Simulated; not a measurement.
Debugging a projected density of states of GaAs, space group Imm2 (unnamed code through its Python package).

The script, `pdos.py`:
```python
from dataclasses import dataclass
import warnings

import dft as az
import numpy as np


@dataclass
class Options:
    cutoff_ev: int = 420
    functional: str = "pbe"
    occupations: str = "fixed"
    n_empty: int = 10


opts = Options()

warnings.simplefilter("ignore", az.DeckWarning)

structure = (
    az.Lattice.from_parameters(4.9561, 5.26341, 2.96967, alpha=90, beta=90, gamma=90)
    .space_group(44, hermann_mauguin="Imm2")
    .atom("Ga", (0.0, 0.5, 0.10206))
    .atom("As", (0.0, 0.0, 0.95242))
    .primitive()
)

calculation = (
    structure.calculation()
    .basis(opts.cutoff_ev)
    .functional(opts.functional)
    .kpoints(8)
    .occupations(opts.occupations)
    .scf(extra_bands=opts.n_empty)
    .density_of_states(projected=True, energy_step=0.05)
)
out = calculation.run(threads=1, backend="cpu")
data = out.report

dos = out.density_of_states()
energy = np.asarray(dos.energies_ev) - dos.fermi_ev
curves = {}
for site in out.projected_density_of_states().sites:
    for shell in site.shells:
        weight = sum(np.sum(curve.g_bin_mean_per_ev, axis=0) for curve in shell.curves)
        name = f"{site.species} {shell.label}"
        curves[name] = curves.get(name, 0) + weight

step = energy[1] - energy[0]
windows = [(-6, -3), (-3, 0), (0, 6)]
print("states by shell in windows of E - E_F (eV):", windows)
for name, g in curves.items():
    print(f"{name:8s}", " ".join(f"{step * g[(energy >= a) & (energy < b)].sum():8.3f}" for a, b in windows))
filled = (energy < 0) & (energy > -6)
for name, g in curves.items():
    if g[filled].sum() * step > 0.5:
        print(f"centre of {name}: {np.average(energy[filled], weights=g[filled]):.2f} eV")
```

```console
$ python pdos.py
RunWarning: iter 1: σ=0 fill of 14 bands saw a band overlap (occupied 12.6153 eV > unoccupied 8.2406 eV) — on an unconverged iterate often a transient of an unconverged empty band; one that stands at the close is told there (band_overlap_at_count); if the run fails to converge, the spectrum is likely genuinely [...]
RunWarning: the bands overlap at the fill by count (14 filled at each k-point of a channel): the highest filled level, 12.641781 eV at k-index 70, stands 4.4196 eV over the lowest empty one, 8.222170 eV at k-index 74, so that a fill of the lowest levels lies lower and no gap is reported. A metal, or a carrier in a [...]
states by shell in windows of E - E_F (eV): [(-6, -3), (-3, 0), (0, 6)]
Ga 4S       0.259    0.353    0.358
Ga 4P       0.769    0.679    2.846
Ga 3D       0.009    0.006    0.005
As 4S       0.104    0.127    0.208
As 4P       1.784    1.128    1.585
As 3D       0.001    0.001    0.001
centre of Ga 4S: -2.77 eV
centre of Ga 4P: -3.00 eV
centre of As 4P: -3.22 eV
```
(Warnings from the package without file and line, shortened.)

The script ran to its end, but the result can't be trusted. Why?

The fault: fixed occupations, though the bands overlap at this level of theory. The change:

```diff
--- before
+++ after
@@ -11,3 +11,4 @@
     functional: str = "pbe"
-    occupations: str = "fixed"
+    occupations: str = "fermi_dirac"
+    width_ev: float = 0.05
     n_empty: int = 10
@@ -32,3 +33,3 @@
     .kpoints(8)
-    .occupations(opts.occupations)
+    .occupations(opts.occupations, width=opts.width_ev)
     .scf(extra_bands=opts.n_empty)
```

The mended script runs so:

```console
$ python pdos.py
states by shell in windows of E - E_F (eV): [(-6, -3), (-3, 0), (0, 6)]
Ga 4S       0.471    0.257    0.554
Ga 4P       0.450    0.713    2.273
Ga 3D       0.007    0.009    0.007
As 4S       0.173    0.092    0.265
As 4P       1.062    1.726    1.888
As 3D       0.000    0.001    0.001
centre of Ga 4S: -3.68 eV
centre of Ga 4P: -2.63 eV
centre of As 4P: -2.69 eV
```

Reading the output:
- The mesh is modest for a metal, so energies can be off by several to tens of meV an atom and pressures by half a GPa or more; differences at equal mesh fare better.
- This cell is a computed structure, which may not be the phase found in nature.
- Curves are summed over the cell's atoms. Only shells that the potentials hold have channels, so projections don't add up to the total, least of all where a shell is missing (p of most metals); heights and places of peaks move with the mesh.
- The density of states is complete only as far up as bands were computed.
- A band centre counts only the states inside the window taken.
- Wall time of the script: 11 s on 1 thread of Intel(R) Xeon(R) Processor @ 2.30GHz, with other jobs on the host, peak memory 0.57 GiB.
